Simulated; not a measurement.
A plane-wave DFT run (scalar-relativistic PAW potentials unless the input names others): input and command.

```yaml
crystal:
  lattice:
    - [4.686301873, 0.0, 0.0]
    - [0.0, 4.686301873, 0.0]
    - [0.0, 0.0, 4.686301873]
  atoms:
    - { symbol: Cs, position: [0.0, 0.0, 0.0] }
    - { symbol: I, position: [0.5, 0.5, 0.5] }
basis:
  ecutwfc: "20 eV"
kpoints:
  mp_grid: { grid: [6, 6, 6] }
hamiltonian:
  xc: r2scan
scf:
  occupations: { method: gaussian, width: 0.02 }
  max_iter: 75
output:
  forces: true
  eigenvalues: true
  stress: true
```

```bash
dft run input.yaml --threads 1 --pin off --max-ram 1331MiB --backend cpu --events-out ev --progress --plain --runs-dir out
```

Abridged log:
```
Basis set: ecut = 20 eV, 19 PW (Γ), exchange–correlation on 32×32×32 points (64 copies of the dense FFT grid, shifted against one another)
Bands: 17, of which v1, the nominal top of the filled ones, is band 13 counted from 1 (12 counted from 0)
Symmetry: 48 space group operations
k-points: 20 of 216
SCF iter   1: F=—  HF=-12544.442019 eV  |F-HF|=—  |Δ(HF+E_count)|=         —  Δρ=8.49e-1  dr2=1.16e3  dr2_τ=3.33e0  ethr=1.77e-3  ⟨swp⟩=1.0  Hψ=428  notcnv=0
SCF iter   2: F=—  HF=-11653.458420 eV  |F-HF|=—  |Δ(HF+E_count)|=    8.91e2  Δρ=1.68e-1  dr2=9.35e1  dr2_τ=4.84e-2  ethr=1.77e-3  ⟨swp⟩=1.1  Hψ=434  notcnv=0
SCF iter   3: F=—  HF=-11610.301982 eV  |F-HF|=—  |Δ(HF+E_count)|=    4.32e1  Δρ=9.19e-2  dr2=3.04e1  dr2_τ=2.36e-2  ethr=1.77e-3  ⟨swp⟩=1.1  Hψ=435  notcnv=0
SCF iter   4: F=—  HF=-11593.443923 eV  |F-HF|=—  |Δ(HF+E_count)|=    1.69e1  Δρ=3.56e-2  dr2=5.43e0  dr2_τ=1.03e-3  ethr=1.77e-3  ⟨swp⟩=1.2  Hψ=437  notcnv=0
SCF iter   5: F=—  HF=-11589.661097 eV  |F-HF|=—  |Δ(HF+E_count)|=    3.78e0  Δρ=9.47e-3  dr2=3.65e-1  dr2_τ=3.07e-5  ethr=1.77e-3  ⟨swp⟩=1.1  Hψ=422  notcnv=0
SCF iter   6: F=—  HF=-11589.390540 eV  |F-HF|=—  |Δ(HF+E_count)|=   2.71e-1  Δρ=1.41e-3  dr2=4.11e-3  dr2_τ=1.50e-5  ethr=1.40e-3  ⟨swp⟩=1.1  Hψ=422  notcnv=0
SCF iter   7: F=—  HF=-11589.388592 eV  |F-HF|=—  |Δ(HF+E_count)|=   1.95e-3  Δρ=8.53e-5  dr2=8.84e-6  dr2_τ=5.02e-8  ethr=1.58e-5  ⟨swp⟩=1.4  Hψ=373  notcnv=0
SCF iter   8: F=—  HF=-11589.388587 eV  |F-HF|=—  |Δ(HF+E_count)|=   4.26e-6  Δρ=2.59e-6  dr2=1.53e-8  dr2_τ=5.91e-11  ethr=3.85e-10  ⟨swp⟩=2.1  Hψ=1035  notcnv=0
SCF iter   9: F=-11589.388587 eV  HF=-11589.388587 eV  |F-HF|=1.09e-11  |Δ(HF+E_count)|=   7.00e-9  Δρ=9.17e-8  dr2=1.62e-11  dr2_τ=8.04e-14  ethr=5.89e-11  ⟨swp⟩=1.4  Hψ=806  notcnv=0
the search or the solves at the SCF's close seem to have found levels that the self-consistency loop had missed (the run counts 1). By its estimate they hold under 1e-12 electrons; where the run keeps them, the occupations were computed again with them
SCF 1 converged in 9 iterations: F = -11589.388587 eV  dr2 = 1.62e-11
SCF converged after 9 iterations
Free energy (F): -11589.388587 eV
Harris-Foulkes:  -11589.388587 eV  (|F-HF|=1.09e-11)
Internal energy: -11589.386904 eV  (E = F + TS)
E sigma→0 (E₀):  -11589.387746 eV
Entropy (-TS):   -0.001684 eV (-0.842 meV/atom)
Fermi energy:    14.672668 eV
--- Forces (eV/Å), atoms counted from 1 ---
  atom   1  Cs     0.00000000     0.00000000     0.00000000
  atom   2  I      0.00000000     0.00000000     0.00000000
--- Stress (GPa, compression-positive) ---
     -730.520545       0.000000       0.000000
        0.000000    -730.520545       0.000000
        0.000000       0.000000    -730.520545
  P = ⅓ Tr σ = -730.5205 GPa (-7305.205 kbar)
```

Problem. Find the fault.

Solution. The fault is a cutoff far too low (basis.ecutwfc: 500 → "20 eV", the first being the value of the sound run). Setting it back cures it. The log, from which this was withheld above, says: «Warning: basis.ecutwfc = 20 eV is below the records' recommended 500 eV, and the density's cutoff is lower with it unless basis.ecutrho_ratio is high enough to keep the records' density cutoff: compare with a run at a higher cutoff» The run converged all the same, with an energy at zero smearing 814.1 eV/atom above the reference's, pressure -730.52 GPa, largest force 0.000 eV/Å, no gap on the mesh, so convergence alone doesn't show that an input is right. A reference run from the same start on usual settings converged with pressure -0.52 GPa, largest force 0.000 eV/Å, gap on the mesh 4.34 eV.

Of two timed runs behind this (inputs of 2 atoms), the shorter took 0.93 s of wall time and the longer 9.1 s, on one thread (processor not recorded). Among them: r2SCAN single point, 9.1 s. The program was a development build.
